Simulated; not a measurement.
**Computed properties of InTe**

```
In Te
1.0
     0.00000    2.88500    2.88500
     2.88500    0.00000    2.88500
     2.88500    2.88500    0.00000
In Te
1 1
Direct
  0.00000 0.00000 0.00000
  0.50000 0.50000 0.50000
```

Atom numbers follow the list: In1, Te2.

The cell comes from COD entry 1537681, which wasn't checked; take it as a given geometry.

No spin–orbit coupling, which matters for the heavy atoms here.

Levels of theory: DFT, PBEsol, all-electron LAPW, scalar-relativistic; DFT, PBEsol, PAW with the program's default frozen-core files, scalar-relativistic.

For LAPW: a Γ-centred 10×10×10 k mesh, Fermi–Dirac smearing of 0.03 eV, basis error target 0.5 meV/atom, no spin polarisation. PAW takes a cutoff of 420 eV at this cell (files made with PBE, cores remade for this functional). The runs share mesh, smearing and spin set-up. Values come from LAPW unless marked.

* Löwdin charges (with 0.06 e of the cell spilling out of the atomic basis, so their sizes and signs hang on that basis): In1 -0.21, Te2 0.27 e
* Band gap: none: with an odd electron count and no spin polarisation the bands can't all be full, a metal in this set-up (spin order or a larger cell could open a gap)
* Pressure at this cell: 15.62 GPa
* Volume per atom: 24.01 Å³

Task: Give the computed value. Bader charges (from the PAW run).

Result: In1 +0.53, Te2 -0.53 e.

Task: Density of states at the Fermi level (0.2 eV bin): what does the calculation give?

Result: 0.98 states/eV per cell.

Time and hardware: of two timed runs behind this (inputs of 2 atoms), the shorter took 14 s of wall time and the longer 25 s, on one thread of Arm Neoverse V2. Launch command: `dft run input.yaml --threads 1 --pin off --max-ram 3072MiB --backend cpu --events-out ev --progress --plain --runs-dir out`. The hosts were shared, and the program was a development build.
